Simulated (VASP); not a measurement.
# TlBiS2 (R-3m) in VASP: further runs

The runs below take TlBiS2 through single point, with PBE.

All numbers are computed with VASP 6.6.1; they aren't measurements. Logs are shortened: lines on timing, memory, paths and dates and some standing lists are left out, and cuts for length are marked.

**1. The structure**

Symmetry: R-3m, No. 166, trigonal system. The conventional cell has a = 4.104 Å, b = 4.104 Å, c = 21.872 Å, α = 90.00°, β = 90.00°, γ = 120.00°. Around Bi (site symmetry -3m) lie 6 S at 2.83 Å. Tl (site symmetry -3m) has 6 S at 3.16 Å as nearest neighbours. Around S (site symmetry 3m) lie 3 Bi at 2.83 Å and 3 Tl at 3.16 Å.

**2. Single point, PBE**

INCAR

```
  PREC = Accurate
  ENCUT = 500
  EDIFF = 1E-6
  ISMEAR = 0
  SIGMA = 0.02
  LREAL = False
  LASPH = True
  NELM = 60
  ALGO = Normal
  ISIF = 2
  LWAVE = False
  LCHARG = True
  GGA = PE
  LELF = True
  LVHAR = True
  NBANDS = 30
```

KPOINTS

```
regular mesh
0
Gamma
  4 4 4
```

POSCAR

```
TlBiS2
1.0
    2.0520500000      1.1847516199      7.2906666667
   -2.0520500000      1.1847516199      7.2906666667
    0.0000000000     -2.3695032398      7.2906666667
Bi Tl S
1 1 2
Direct
    0.0000000000      0.0000000000      0.0000000000
    0.5000000000      0.5000000000      0.5000000000
    0.7376000000      0.7376000000      0.7376000000
    0.2624000000      0.2624000000      0.2624000000
```

Potentials or basis: VASP PAW PBE potentials, release 64 (Bi_d_GW, Tl_d_GW, S_GW).

Run with:

```sh
> cat potpaw_PBE.64/Bi_d_GW/POTCAR potpaw_PBE.64/Tl_d_GW/POTCAR potpaw_PBE.64/S_GW/POTCAR > POTCAR
> mpirun -np 1 vasp_std > vasp.out
```

OUTCAR:

```text
PREC = Accurate
   ENCUT = 500
   EDIFF = 1E-6
   ISMEAR = 0
   LREAL = False
   LASPH = True
   NELM = 60
   ISIF = 2
   GGA = PE

 ion  position               nearest neighbor table
   1  0.000  0.000  0.000-
   2  0.500  0.500  0.500-
   3  0.738  0.738  0.738-
   4  0.262  0.262  0.262-

  LATTYP: Found a trigonal (rhomboedric) cell.
 ALAT       =     7.6660528336
 COS(alpha) =     0.8566946987

  Lattice vectors:

 A1 = (   2.0520500000,   1.1847516199,   7.2906666667)
 A2 = (  -2.0520500000,   1.1847516199,   7.2906666667)
 A3 = (   0.0000000000,  -2.3695032398,   7.2906666667)

Analysis of symmetry for initial positions (statically):
=====================================================================
 Subroutine PRICEL returns:
 Original cell was already a primitive cell.

 Routine SETGRP: Setting up the symmetry group for a
 trigonal (rhombohedral) supercell.

 Subroutine GETGRP returns: Found 12 space group operations
 (whereof 12 operations were pure point group operations)
 out of a pool of 12 trial point group operations.

The static configuration has the point symmetry D_3d.

Analysis of symmetry for dynamics (positions and initial velocities):
=====================================================================
 Subroutine PRICEL returns:
 Original cell was already a primitive cell.

 Routine SETGRP: Setting up the symmetry group for a
 trigonal (rhombohedral) supercell.

 Subroutine GETGRP returns: Found 12 space group operations
 (whereof 12 operations were pure point group operations)
 out of a pool of 12 trial point group operations.

The dynamic configuration has the point symmetry D_3d.

 Subroutine INISYM returns: Found 12 space group operations
 (whereof 12 operations are pure point group operations),
 and found     1 'primitive' translations

----------------------------------------------------------------------------------------

                                     Primitive cell

  volume of cell :     106.3491

  direct lattice vectors                    reciprocal lattice vectors
     2.052050000  1.184751620  7.290666667     0.243658780  0.140676462  0.045720556
    -2.052050000  1.184751620  7.290666667    -0.243658780  0.140676462  0.045720556
     0.000000000 -2.369503240  7.290666667     0.000000000 -0.281352925  0.045720556
[... 73 lines left out ...]
   LASPH  =      T    aspherical Exc in radial PAW
   ENCUT  =  500.0 eV  36.75 Ry    6.06 a.u.  13.98 13.98 13.98*2*pi/ulx,y,z
   NELM   =     60;   NELMIN=  2; NELMDL= -5     # of ELM steps
   EDIFF  = 0.1E-05   stopping-criterion for ELM
   LREAL  =      F    real-space projection
   EDIFFG = 0.1E-04   stopping-criterion for IOM
   NSW    =      0    number of steps for IOM
   IBRION =     -1    ionic relax: 0-MD 1-quasi-New 2-CG
   NFREE  =      0    steps in history (QN), initial steepest desc. (CG)
   ISIF   =      2    stress and relaxation
   ISYM   =      2    0-nonsym 1-usesym 2-fastsym
   POTIM  = 0.5000    time-step for ionic-motion
   TEBEG  =    0.0;   TEEND  =   0.0 temperature during run
   PSTRESS=    0.0 pullay stress
   NELECT =      44.0000    total number of electrons
   NUPDOWN=      -1.0000    fix difference up-down
   EMIN   =  10.00;   EMAX   =-10.00  energy-range for DOS
   EFERMI =   0.00;   METHOD = LEGACY
   ISMEAR =     0;   SIGMA  =   0.02  broadening in eV -4-tet -1-fermi 0-gaus
   EFERMI_NEDOS =   21; number of points for ismear=-14 and -15
   IALGO  =     38    algorithm
   IMIX   =      4    mixing-type and parameters
     AMIX     =   0.40;   BMIX     =  1.00
     AMIX_MAG =   1.60;   BMIX_MAG =  1.00
  volume/ion in A,a.u.               =      26.59       179.42
  Fermi-wavevector in a.u.,A,eV,Ry     =   1.219873  2.305225 20.246682  1.488089
  Thomas-Fermi vector in A             =   2.355110
   LORBIT       =      0    0 simple, 1 ext, 2 COOP (PROOUT), +10 PAW based schemes
   GGA     = PE    functional components
   LHFCALC =     F    Hartree Fock is set to
   AEXX    =    0.0000 exact exchange contribution
   IVDW    =     0    specifies the selected vdW correction
   LEPSILON=     F    determine dielectric tensor
   LRPA    =     F    only Hartree local field effects (RPA)
 non-spin polarized calculation
 Gauss-broadening in eV      SIGMA  =   0.02
  energy-cutoff  :      500.00
  volume of cell :      106.35
 maximum number of plane-waves:      2721
   NGX = 27   NGY = 27   NGZ = 27

 number of electron      43.9999995 magnetization

 Free energy of the ion-electron system (eV)
  ---------------------------------------------------
  ext. energy  EPLUGINS =         0.00000000
  ---------------------------------------------------
  free energy    TOTEN  =       -16.00090359 eV

  energy without entropy =      -16.00090359  energy(sigma->0) =      -16.00090359

 E-fermi :   3.5379     XC(G=0):  -9.6411

 val. band max:        3.4106099248   @ k =   0.0000   0.0000   0.0000
 cond. band min:       3.7732525415   @ k =   0.0000   0.0000   0.0000
 fundamental gap:      0.3626426167
 Fermi energy:         3.5378792547

 k-point     1 :       0.0000    0.0000    0.0000
  band No.  band energies     occupation
      1    -150.2400      2.00000
      2    -122.6870      2.00000
      3     -19.7058      2.00000
      4     -19.6996      2.00000
      5     -19.6996      2.00000
      6     -19.6856      2.00000
[... 418 lines left out ...]
     29      10.7127      0.00000
     30      10.9356      0.00000

------------------------ aborting loop because EDIFF is reached ----------------------------------------

  FORCE on cell =-STRESS in cart. coord.  units (eV):
  Direction    XX          YY          ZZ          XY          YZ          ZX
  --------------------------------------------------------------------------------------
  -------------------------------------------------------------------------------------
  Total        1.4265207      1.4265207      1.4191643      0.0000000      0.0000000      0.0000000
  in kB       21.4909160     21.4909160     21.3800892      0.0000000      0.0000000      0.0000000
  external PRESSURE =      21.4539737 kB  Pullay stress =       0.0000000 kB

 VOLUME and BASIS-vectors are now :
 -----------------------------------------------------------------------------
  energy-cutoff  :      500.00
  volume of cell :      106.35
      direct lattice vectors                 reciprocal lattice vectors
     2.052050000  1.184751620  7.290666667     0.243658780  0.140676462  0.045720556
    -2.052050000  1.184751620  7.290666667    -0.243658780  0.140676462  0.045720556
     0.000000000 -2.369503240  7.290666667     0.000000000 -0.281352925  0.045720556

 POSITION                                       TOTAL-FORCE (eV/Angst)
 -----------------------------------------------------------------------------------
      0.00000      0.00000      0.00000         0.000000      0.000000      0.000000
      0.00000      0.00000     10.93600         0.000000     -0.000000      0.000000
      0.00000      0.00000     16.13279         0.000000     -0.000000      0.145702
      0.00000      0.00000      5.73921         0.000000      0.000000     -0.145702
 -----------------------------------------------------------------------------------
    total drift:                               -0.000000     -0.000000      0.000000

  FREE ENERGIE OF THE ION-ELECTRON SYSTEM (eV)
  ---------------------------------------------------
  free  energy   TOTEN  =       -16.0009035910 eV

  energy  without entropy=      -16.0009035910  energy(sigma->0) =      -16.00090359
```

OSZICAR:

```text
N       E                     dE             d eps       ncg     rms          rms(c)
DAV:   1     0.428914867167E+03    0.42891E+03   -0.22591E+04  1214   0.205E+03
DAV:   2     0.215151482671E+02   -0.40740E+03   -0.38834E+03  1116   0.607E+02
DAV:   3    -0.154747604504E+02   -0.36990E+02   -0.36086E+02  1248   0.173E+02
DAV:   4    -0.169445507289E+02   -0.14698E+01   -0.14673E+01  1356   0.361E+01
DAV:   5    -0.169971606439E+02   -0.52610E-01   -0.52605E-01  1152   0.588E+00    0.731E+00
DAV:   6    -0.159879996777E+02    0.10092E+01   -0.25433E+00  1248   0.122E+01    0.465E+00
DAV:   7    -0.159962948110E+02   -0.82951E-02   -0.35482E-01  1020   0.345E+00    0.264E+00
DAV:   8    -0.160024048609E+02   -0.61100E-02   -0.47585E-02  1138   0.311E+00    0.341E-01
DAV:   9    -0.160006227124E+02    0.17821E-02   -0.10191E-02  1276   0.130E+00    0.807E-02
DAV:  10    -0.160008526056E+02   -0.22989E-03   -0.85373E-04  1054   0.206E-01    0.207E-02
DAV:  11    -0.160009005383E+02   -0.47933E-04   -0.12568E-04  1228   0.974E-02    0.154E-02
DAV:  12    -0.160009031979E+02   -0.26595E-05   -0.14229E-05  1256   0.230E-02    0.235E-03
DAV:  13    -0.160009035910E+02   -0.39312E-06   -0.12643E-06   784   0.791E-03
   1 F= -.16000904E+02 E0= -.16000904E+02  d E =-.457175E-21
```

stdout:

```text
POSCAR found type information on POSCAR BiTlS
 POSCAR found :  3 types and       4 ions
 scaLAPACK will be used
 LDA part: xc-table for (Slater+PW92), standard interpolation
 POSCAR, INCAR and KPOINTS ok, starting setup
 FFT: planning ... GRIDC
 FFT: planning ... GRID_SOFT
 FFT: planning ... GRID
 WAVECAR not read
 entering main loop
```

It took 1.8 min on 1 thread of Intel Xeon Platinum 8488C (Sapphire Rapids), shared host; peak memory 0.46 GiB.

What came out:

* Free energy: -16.0009 eV
* Pressure: 2.1 GPa
* Largest force: 0.146 eV/Å
* Band gap on the k mesh: 0.36 eV, direct

Forces on the atoms (eV/Å):
```
Bi   0.000  0.000  0.000
Tl   0.000  0.000  0.000
S    0.000  0.000  0.146
S    0.000  0.000 -0.146
```

Caveat: the k mesh is coarse (spacing up to 0.45 Å⁻¹), so the values aren't converged; spin-orbit coupling is left out, which as a rule narrows the gap of such compounds by several tenths of an eV. PBE gaps usually lie below the measured ones, often by a third to a half.

**3. Single point, PBE**

INCAR

```
SYSTEM = TlBiS2
ALGO = Normal
EDIFF = 1E-7
ENCUT = 500
GGA = PE
ISIF = 2
ISMEAR = 0
LASPH = .TRUE.
LCHARG = .FALSE.
LREAL = .FALSE.
LWAVE = .FALSE.
NELM = 80
PREC = Accurate
SIGMA = 0.02
```

KPOINTS

```
k-points
0
G
  4 4 4
  0 0 0
```

POSCAR is that of step 2.

Potentials or basis: VASP PAW PBE potentials, release 64 (Bi_d_GW, Tl_d_GW, S_GW).

Run with:

```sh
> cat potpaw_PBE.64/Bi_d_GW/POTCAR potpaw_PBE.64/Tl_d_GW/POTCAR potpaw_PBE.64/S_GW/POTCAR > POTCAR
> mpirun -np 1 vasp_std > vasp.out
```

Wall time 1.8 min (1 thread of Intel Xeon Platinum 8488C (Sapphire Rapids), shared host); peak memory 0.41 GiB.

Results (log left out):

| Item | Value |
| --- | --- |
| Free energy | -16.0009 eV |
| Pressure | 2.1 GPa |
| Largest force | 0.146 eV/Å |
| Band gap on the k mesh | 0.36 eV, direct |

Forces on the atoms (eV/Å):
```
Bi   0.000  0.000  0.000
Tl   0.000  0.000  0.000
S    0.000  0.000  0.146
S    0.000  0.000 -0.146
```

Levels at points of the mesh, in eV from the valence-band top:
| k point | band 20 | band 21 | band 22 | band 23 | band 24 | band 25 |
| --- | --- | --- | --- | --- | --- | --- |
| (0.00, 0.00, 0.00) | -1.66 | -1.66 | 0.00 | 0.36 | 1.93 | 1.93 |
| (0.50, 0.00, 0.00) | -2.21 | -2.07 | -1.99 | 2.41 | 2.78 | 3.38 |
| (0.50, 0.50, 0.00) | -1.71 | -1.65 | -0.19 | 0.52 | 1.89 | 2.44 |
| (0.50, 0.50, 0.50) | -1.75 | -1.72 | -0.66 | 1.26 | 2.20 | 2.20 |

Caveat: the k mesh is coarse (spacing up to 0.45 Å⁻¹), so the values aren't converged; spin-orbit coupling is left out, which as a rule narrows the gap of such compounds by several tenths of an eV. A k mesh can miss the band edges.

**4. Single point, PBE**

INCAR

```
SYSTEM = TlBiS2
  ALGO = Normal
  EDIFF = 1E-6
  ENCUT = 500
  GGA = PE
  ISIF = 2
  ISMEAR = 0
  LASPH = .True.
  LCHARG = .True.
  LELF = .True.
  LREAL = .False.
  LVHAR = .True.
  LWAVE = .False.
  NBANDS = 30
  NELM = 100
  PREC = Accurate
  SIGMA = 0.02
```

KPOINTS

```
k-points
0
Gamma
  4 4 4
  0 0 0
```

POSCAR is that of step 3.

Run with:

```sh
> cat potpaw_PBE.64/Bi_d_GW/POTCAR potpaw_PBE.64/Tl_d_GW/POTCAR potpaw_PBE.64/S_GW/POTCAR > POTCAR
> mpirun -np 1 vasp_std > vasp.out
```

Wall time 91 s (1 thread of Intel Xeon 6975P-C (Granite Rapids), shared host); peak memory 0.47 GiB.

Results (log left out):

* Free energy: -16.0009 eV
* Pressure: 2.1 GPa
* Largest force: 0.146 eV/Å
* Band gap on the k mesh: 0.36 eV, direct

Forces in eV/Å, atoms in the order of the input:
```
Bi   0.000  0.000  0.000
Tl   0.000  0.000  0.000
S    0.000  0.000  0.146
S    0.000  0.000 -0.146
```

Levels at points of the mesh, in eV from the valence-band top:
```csv
k point,band 20,band 21,band 22,band 23,band 24,band 25
"(0.00, 0.00, 0.00)",-1.66,-1.66,0.00,0.36,1.93,1.93
"(0.50, 0.00, 0.00)",-2.21,-2.07,-1.99,2.41,2.78,3.38
"(0.50, 0.50, 0.00)",-1.71,-1.65,-0.19,0.52,1.89,2.44
"(0.50, 0.50, 0.50)",-1.75,-1.72,-0.66,1.26,2.20,2.20
```

Caveat: the k mesh is coarse (spacing up to 0.45 Å⁻¹), so the values aren't converged; spin-orbit coupling is left out, which as a rule narrows the gap of such compounds by several tenths of an eV. As with any semilocal functional, this PBE gap is likely too small.

**5. Single point, PBE**

INCAR

```
PREC = Accurate
ENCUT = 500
EDIFF = 1E-6
ISMEAR = 0
SIGMA = 0.02
LREAL = F
LASPH = T
NELM = 60
ALGO = Normal
ISIF = 2
LWAVE = F
LCHARG = F
GGA = PE
```

KPOINTS

```
Automatic mesh
0
Gamma
  4 4 4
```

POSCAR is that of step 4.

Run with:

```sh
> cat potpaw_PBE.64/Bi_d_GW/POTCAR potpaw_PBE.64/Tl_d_GW/POTCAR potpaw_PBE.64/S_GW/POTCAR > POTCAR
> mpirun -np 1 vasp_std > vasp.out
```

Run time: 2.7 min. Hardware: 1 thread of Intel Xeon Platinum 8175M at 2.50GHz (Skylake/Cascade Lake), shared host; peak memory 0.47 GiB.

The run converged. Its results:

* Free energy: -16.0009 eV
* Pressure: 2.1 GPa
* Largest force: 0.146 eV/Å
* Band gap on the k mesh: 0.36 eV, direct

Forces in eV/Å, atoms in the order of the input:
```
Bi   0.000  0.000  0.000
Tl   0.000  0.000  0.000
S    0.000  0.000  0.146
S    0.000  0.000 -0.146
```

Levels at points of the mesh, in eV from the valence-band top:
```
           k point  band 20  band 21  band 22  band 23  band 24  band 25
(0.00, 0.00, 0.00)    -1.66    -1.66     0.00     0.36     1.93     1.93
(0.50, 0.00, 0.00)    -2.21    -2.07    -1.99     2.41     2.78     3.38
(0.50, 0.50, 0.00)    -1.71    -1.65    -0.19     0.52     1.89     2.44
(0.50, 0.50, 0.50)    -1.75    -1.72    -0.66     1.26     2.20     2.20
```

Caveat: the k mesh is coarse (spacing up to 0.45 Å⁻¹), so the values aren't converged; spin-orbit coupling is left out, which as a rule narrows the gap of such compounds by several tenths of an eV. A k mesh can miss the band edges.

**6. The reference run**

An earlier run on the cell as given: functional PBE; potentials or basis VASP PAW PBE potentials, release 64 (Bi_d, Tl_d, S); cutoff 520 eV; k mesh 8 × 8 × 8; occupations fermi-dirac, width 0.05 eV; no spin polarisation.

* Pressure: 2.3 GPa
* Largest force: 0.115 eV/Å
* Band gap on the k mesh: 0.36 eV, direct
